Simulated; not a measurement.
## SiO$_{2}$: B interstitial

Computed with DFT PBE, scalar-relativistic, plane waves, PAW. Settings: 420 eV cutoff, 2×2×2 k-mesh, Gaussian smearing of 0.01 eV, collinear spin in charge 0, +2 alone.

Host crystal, relaxed:

```cif
data_structure
_symmetry_space_group_name_H-M 'P 1'
_symmetry_Int_Tables_number 1
_cell_length_a 5.1203
_cell_length_b 5.1203
_cell_length_c 5.1203
_cell_angle_alpha 121.211
_cell_angle_beta 121.211
_cell_angle_gamma 87.915
_cell_volume 93.12
loop_
_atom_site_label
_atom_site_type_symbol
_atom_site_fract_x
_atom_site_fract_y
_atom_site_fract_z
_atom_site_occupancy
Si1 Si 0.00000 0.00000 0.00000 1
Si2 Si 0.75000 0.25000 0.50000 1
O1 O 0.37500 0.21748 0.34248 1
O2 O 0.96748 0.62500 0.84248 1
O3 O 0.78252 0.12500 0.15752 1
O4 O 0.87500 0.03252 0.65752 1
```

Supercell of 48 atoms, rows in host cell vectors: 0 -2 -2; -2 0 -2; 2 2 2. Atoms relax at the host's cell, keeping the symmetry that the supercell leaves at the site. The cell is small, so energies carry finite-size errors of tenths of an eV. The host's Kohn–Sham gap is 5.74 eV.

Defect: B interstitial, charge +1.

Command:

```bash
dft run input.yaml --threads 4 --pin off --max-ram 10240MiB --backend cpu --events-out ev --progress --plain --runs-dir out
```

The input:

```yaml
crystal:
  lattice:
    - [-10.0525946321, 0.0, 0.0]
    - [0.0, -10.0525946321, 0.0]
    - [5.0262973161, 5.0262973161, 7.3717411703]
  atoms:
    - { symbol: Si, position: [-0.0081019887, 0.4938700825, 0.4837402869] }
    - { symbol: Si, position: [0.4819016178, 0.4897787812, 0.4744589322] }
    - { symbol: Si, position: [0.0073750925, 0.0067690906, 0.5144436717] }
    - { symbol: Si, position: [0.011107877, 0.5158724148, 0.0092992976] }
    - { symbol: Si, position: [0.518623663, 0.0131543245, 0.5272216243] }
    - { symbol: Si, position: [0.4983058678, 0.5094435377, 0.0024650622] }
    - { symbol: Si, position: [0.001818885, -0.0133177498, -0.001130208] }
    - { symbol: Si, position: [0.5006270055, -0.006490168, 0.0001052547] }
    - { symbol: Si, position: [0.6176249075, 0.367325419, 0.2355563283] }
    - { symbol: Si, position: [0.106376337, 0.3609327001, 0.2227783757] }
    - { symbol: Si, position: [0.6331019887, 0.8851297956, 0.2662597131] }
    - { symbol: Si, position: [0.613892123, 0.3815731173, 0.7407007024] }
    - { symbol: Si, position: [0.1430983822, 0.890319849, 0.2755410678] }
    - { symbol: Si, position: [0.1266941322, 0.3819784755, 0.7475349378] }
    - { symbol: Si, position: [0.623181115, 0.8628124582, 0.751130208] }
    - { symbol: Si, position: [0.1243729945, 0.8684045773, 0.7498947453] }
    - { symbol: O, position: [0.5074909974, 0.4277088982, 0.1081559417] }
    - { symbol: O, position: [-0.0013403574, 0.431073921, 0.1037694678] }
    - { symbol: O, position: [0.5237162172, 0.9453831711, 0.138984485] }
    - { symbol: O, position: [0.4959875007, 0.4181176858, 0.5932207963] }
    - { symbol: O, position: [0.053387268, 0.970963929, 0.1667711781] }
    - { symbol: O, position: [0.0132087988, 0.4281368301, 0.607590353] }
    - { symbol: O, position: [0.5366118385, 0.9590983639, 0.6580546032] }
    - { symbol: O, position: [0.019107884, 0.9420438142, 0.6362052192] }
    - { symbol: O, position: [0.5525538464, 0.3834251537, 0.3582224757] }
    - { symbol: O, position: [0.047128238, 0.3822288138, 0.3516951131] }
    - { symbol: O, position: [0.577871762, 0.9055337008, 0.3983048869] }
    - { symbol: O, position: [0.5636515658, 0.4109643413, 0.876663662] }
    - { symbol: O, position: [0.0724461536, 0.900202678, 0.3917775243] }
    - { symbol: O, position: [0.0613484342, 0.4093006793, 0.873336338] }
    - { symbol: O, position: [0.5572108282, 0.8760322181, 0.8726754039] }
    - { symbol: O, position: [0.0677891718, 0.8783568142, 0.8773245961] }
    - { symbol: O, position: [0.804165898, 0.479707878, 0.3637403498] }
    - { symbol: O, position: [0.2936573309, 0.4661432909, 0.3444390491] }
    - { symbol: O, position: [0.820834102, 0.9909675282, 0.3862596502] }
    - { symbol: O, position: [0.8125, 0.504191239, 0.875] }
    - { symbol: O, position: [0.3313426691, 0.9967042418, 0.4055609509] }
    - { symbol: O, position: [0.3125, 0.4965011258, 0.875] }
    - { symbol: O, position: [0.8125, 0.9596548444, 0.875] }
    - { symbol: O, position: [0.3125, 0.9739449012, 0.875] }
    - { symbol: O, position: [0.605892116, 0.1808385949, 0.1137947808] }
    - { symbol: O, position: [0.0883881615, 0.1760437608, 0.0919453968] }
    - { symbol: O, position: [0.6117912012, 0.6955464771, 0.142409647] }
    - { symbol: O, position: [0.6263403574, 0.2023044531, 0.6462305322] }
    - { symbol: O, position: [0.1290124993, 0.6998968894, 0.1567792037] }
    - { symbol: O, position: [0.1175090026, 0.1945529566, 0.6418440583] }
    - { symbol: O, position: [0.571612732, 0.6791927509, 0.5832288219] }
    - { symbol: O, position: [0.1012837828, 0.6813986861, 0.611015515] }
    - { symbol: B, position: [0.8125, 0.6546159969, 0.875] }
  host:
    lattice:
      - [-2.513148658, 2.513148658, 3.6858705851]
      - [2.513148658, -2.513148658, 3.6858705851]
      - [2.513148658, 2.513148658, -3.6858705851]
    atoms:
      - { symbol: Si, position: [0.0, 0.0, 0.0] }
      - { symbol: Si, position: [0.75, 0.25, 0.5] }
      - { symbol: O, position: [0.375, 0.2174786153, 0.3424786153] }
      - { symbol: O, position: [0.9674786153, 0.625, 0.8424786153] }
      - { symbol: O, position: [0.7825213847, 0.125, 0.1575213847] }
      - { symbol: O, position: [0.875, 0.0325213847, 0.6575213847] }
total_charge: 1
basis:
  ecutwfc: 420
  xc_grid: 2
kpoints:
  mp_grid: { grid: [2, 2, 2], shift: [0.0, 0.0, 0.0] }
hamiltonian:
  xc: pbe
scf:
  occupations: { method: gaussian, width: 0.01 }
output:
  forces: true
  stress: false
  eigenvalues: true
  charged_corrections:
    defect_position: [0.8125, 0.70833333, 0.875]
    epsilon: [[3.8795, 0.0, 0.0], [0.0, 3.8795, 0.0], [0.0, 0.0, 4.0911]]
  write_density: true
  write_potential: true
  elf: true
  volumetric_format: npy
relax:
  adjacent_minimum: "off"
  f_tol: 0.025
  max_steps: 45
```

From the output:

```
Warning: RAYON_NUM_THREADS=4 ignored (pool sized by the plan → 4); use --threads N
Crystal: 49 atoms, lattice volume = 744.949 Å³
Basis set: ecut = 420 eV, 14565 PW (Γ), exchange–correlation on 144×144×144 points (8 copies of the dense FFT grid, shifted against one another)
Bands: 178, of which v1, the nominal top of the filled ones, is band 129 counted from 1 (128 counted from 0)
Symmetry: 2 space group operations
Space group: C2 (ITA 5), of the structure as read, at distance tolerance 9.1e-5 Å
k-points: 6 of 8
relax step   1: F+E_penalty+E_count = -28539.57414243 eV  Δ(F+E_penalty+E_count) = +0.000e0 eV  max|allowed force component| = 3.332e0 eV/Å  Δτ_max = 0.0000 Å
relax step   2: F+E_penalty+E_count = -28539.90483692 eV  Δ(F+E_penalty+E_count) = -3.307e-1 eV  max|allowed force component| = 2.668e0 eV/Å  Δτ_max = 0.0287 Å
relax step   3: F+E_penalty+E_count = -28540.07059503 eV  Δ(F+E_penalty+E_count) = -1.658e-1 eV  max|allowed force component| = 5.956e0 eV/Å  Δτ_max = 0.1402 Å
relax step   4: F+E_penalty+E_count = -28540.41117750 eV  Δ(F+E_penalty+E_count) = -3.406e-1 eV  max|allowed force component| = 5.450e-1 eV/Å  Δτ_max = 0.1005 Å
relax step   5: F+E_penalty+E_count = -28540.20278370 eV  Δ(F+E_penalty+E_count) = +2.084e-1 eV  max|allowed force component| = 1.196e0 eV/Å  Δτ_max = 0.1231 Å
relax step   6: F+E_penalty+E_count = -28540.43684640 eV  Δ(F+E_penalty+E_count) = -2.567e-2 eV  max|allowed force component| = 2.348e-1 eV/Å  Δτ_max = 0.0327 Å
relax step   7: F+E_penalty+E_count = -28540.45257990 eV  Δ(F+E_penalty+E_count) = -1.573e-2 eV  max|allowed force component| = 8.346e-2 eV/Å  Δτ_max = 0.0541 Å
relax step   8: F+E_penalty+E_count = -28540.45390595 eV  Δ(F+E_penalty+E_count) = -1.326e-3 eV  max|allowed force component| = 1.957e-2 eV/Å  Δτ_max = 0.0106 Å
relax step   9: F+E_penalty+E_count = -28540.45390603 eV  Δ(F+E_penalty+E_count) = -7.622e-8 eV  max|allowed force component| = 1.945e-2 eV/Å  Δτ_max = 0.0000 Å
SCF converged after 3 iterations
Free energy (F): -28540.453906 eV
E sigma→0 (E₀):  -28540.453906 eV
Fermi energy:    3.763860 eV
```

The relaxation gained 0.88 eV in 9 steps. The run took 3.5 min on 4 threads of Arm Neoverse V1, on a shared host, peak memory 3.1 GiB.